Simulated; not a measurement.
This script for the orbital character of the bands of Bi2Te3, space group R3m with the program through its Python package holds a mistake.

The script, `bi2te3.py`:
```python
"""Orbital character of the bands of Bi2Te3."""

from pathlib import Path
import sys

import dft as az
import numpy as np
import pandas as pd

vectors = np.array([
    [2.2085, 1.275078, 9.946667],
    [-2.2085, 1.275078, 9.946667],
    [0.0, -2.550156, 9.946667],
])
crystal = (
    az.Lattice.of(vectors)
    .atom("Bi", [0.188, 0.188, 0.188])
    .atom("Bi", [0.598, 0.598, 0.598])
    .atom("Te", [0.389, 0.389, 0.389])
    .atom("Te", [0.8, 0.8, 0.8])
    .atom("Te", [0.0, 0.0, 0.0])
)

points = {"H_0": (0.5, -0.17762, 0.17762), "L": (0.5, 0.0, 0.0), "G": (0.0, 0.0, 0.0), "S_0": (0.33881, -0.33881, 0.0)}
job = (
    crystal.calculation()
    .occupations("fixed")
    .basis(420)
    .functional("PBE")
    .kpoints(mesh=(5, 5, 5))
    .band_structure(list(points.values()), intervals=1)
    .fat_bands()
)
try:
    out = job.run(threads=1, backend="cpu")
except az.NonConvergedError as error:
    sys.exit(f"no convergence: {error}")
except az.RefusalError as error:
    sys.exit(f"input refused: {error}")
report = out.report
file = Path(out.write_results("results")) / "fatbands.tsv"
names = file.read_text().splitlines()[0].lstrip("# ").split("\t")
table = pd.read_csv(file, sep="\t", comment="#", names=names)
near = table[table.e_minus_ef.abs() < 2]
for ik, label in enumerate(points):
    print(label)
    for _, row in near[near.ik == ik].iterrows():
        main = row[names[4:]].astype(float).nlargest(2)
        print(f"   band {int(row.band):3d} {row.e_minus_ef:7.3f} eV  " + ", ".join(f"{k} {v:.2f}" for k, v in main.items()))
```

Output of `python bi2te3.py`:
```text
RunWarning: iter 2: σ=0 fill of 39 bands saw a band overlap (occupied 9.5001 eV > unoccupied 9.4785 eV) — on an unconverged iterate often a transient of an unconverged empty band; one that stands at [...]
RunWarning: the bands overlap at the fill by count (39 filled at each k-point of a channel): the highest filled level, 9.509834 eV at k-index 1, stands 0.0234 eV over the lowest empty one, 9.486437 [...]
H_0
   band  36  -1.552 eV  bi1_l1_6P 0.42, te2_l1_5P 0.27
   band  37  -0.523 eV  bi1_l1_6P 0.36, te2_l1_5P 0.28
   band  38  -0.458 eV  bi1_l1_6P 0.34, te2_l1_5P 0.23
   band  39   0.879 eV  te4_l1_5P 0.25, bi0_l1_6P 0.18
   band  40   0.958 eV  te4_l1_5P 0.25, te2_l1_5P 0.24
L
   band  37  -0.217 eV  bi1_l1_6P 0.46, te2_l1_5P 0.37
   band  38  -0.185 eV  bi1_l1_6P 0.31, te3_l1_5P 0.30
   band  39  -0.060 eV  bi0_l1_6P 0.35, te4_l1_5P 0.30
   band  40   0.515 eV  bi0_l1_6P 0.32, te4_l1_5P 0.24
G
   band  36  -0.391 eV  bi0_l1_6P 0.38, te4_l1_5P 0.26
   band  37  -0.375 eV  te2_l1_5P 0.50, te4_l1_5P 0.25
   band  38  -0.375 eV  te2_l1_5P 0.50, te4_l1_5P 0.25
   band  39  -0.023 eV  te2_l1_5P 0.38, te3_l1_5P 0.32
   band  40   0.352 eV  bi0_l1_6P 0.43, bi1_l1_6P 0.34
   band  41   0.352 eV  bi0_l1_6P 0.43, bi1_l1_6P 0.34
S_0
   band  36  -1.260 eV  bi1_l1_6P 0.35, te2_l1_5P 0.22
   band  37  -1.145 eV  bi1_l1_6P 0.37, te2_l1_5P 0.28
   band  38  -0.115 eV  bi1_l1_6P 0.44, te2_l1_5P 0.28
   band  39   0.541 eV  te4_l1_5P 0.32, bi0_l1_6P 0.28
   band  40   1.651 eV  te4_l1_5P 0.26, te2_l1_5P 0.26
   band  41   1.760 eV  te2_l1_5P 0.26, te4_l1_5P 0.24
```
(Warnings from the package without file and line, shortened.)

The script ran to its end, but the result can't be trusted. Why?

The fault: fixed occupations, though the bands overlap at this level of theory. Mended:

```diff
--- before
+++ after
@@ -26,3 +26,3 @@
     crystal.calculation()
-    .occupations("fixed")
+    .occupations("fermi_dirac", width=0.05)
     .basis(420)
```

After the fix:

Output of `python bi2te3.py`:
```text
H_0
   band  36  -1.613 eV  bi1_l1_6P 0.42, te2_l1_5P 0.27
   band  37  -0.583 eV  bi1_l1_6P 0.37, te2_l1_5P 0.28
   band  38  -0.518 eV  bi1_l1_6P 0.34, te2_l1_5P 0.23
   band  39   0.820 eV  te4_l1_5P 0.25, bi0_l1_6P 0.18
   band  40   0.900 eV  te4_l1_5P 0.25, te2_l1_5P 0.24
L
   band  37  -0.281 eV  bi1_l1_6P 0.46, te2_l1_5P 0.37
   band  38  -0.243 eV  bi1_l1_6P 0.30, te3_l1_5P 0.30
   band  39  -0.117 eV  bi0_l1_6P 0.35, te4_l1_5P 0.30
   band  40   0.458 eV  bi0_l1_6P 0.32, te4_l1_5P 0.24
G
   band  36  -0.448 eV  bi0_l1_6P 0.38, te4_l1_5P 0.26
   band  37  -0.436 eV  te2_l1_5P 0.50, te4_l1_5P 0.24
   band  38  -0.436 eV  te2_l1_5P 0.50, te4_l1_5P 0.24
   band  39  -0.079 eV  te2_l1_5P 0.38, te3_l1_5P 0.32
   band  40   0.295 eV  bi0_l1_6P 0.43, bi1_l1_6P 0.34
   band  41   0.295 eV  bi0_l1_6P 0.43, bi1_l1_6P 0.34
S_0
   band  36  -1.320 eV  bi1_l1_6P 0.35, te2_l1_5P 0.22
   band  37  -1.206 eV  bi1_l1_6P 0.37, te2_l1_5P 0.28
   band  38  -0.176 eV  bi1_l1_6P 0.44, te2_l1_5P 0.28
   band  39   0.483 eV  te4_l1_5P 0.32, bi0_l1_6P 0.28
   band  40   1.592 eV  te4_l1_5P 0.26, te2_l1_5P 0.26
   band  41   1.702 eV  te2_l1_5P 0.26, te4_l1_5P 0.24
```

Notes:
- The computed bands are complete only to about 4.4 eV above the Fermi level.
- The mesh is modest for a metal, so energies can be off by several to tens of meV an atom and pressures by half a GPa or more; differences at equal mesh fare better.
- The structure is a deposited one; some such entries were measured under pressure or heat, so a shift against it needn't be the functional's error alone.
- Levels are Kohn-Sham eigenvalues on this mesh, without spin-orbit coupling.
- Energies are less the Fermi level and bands count from 0. Only the largest channels are printed, equivalent atoms hold more, and in degenerate sets the split between sites is arbitrary; shells that the potentials lack have no channel.
- Hardware and time: 21 s on 1 thread of Arm Neoverse V1, on a shared host, peak memory 0.51 GiB.

(Lines on the test bed's own set-up are left out of the output.)
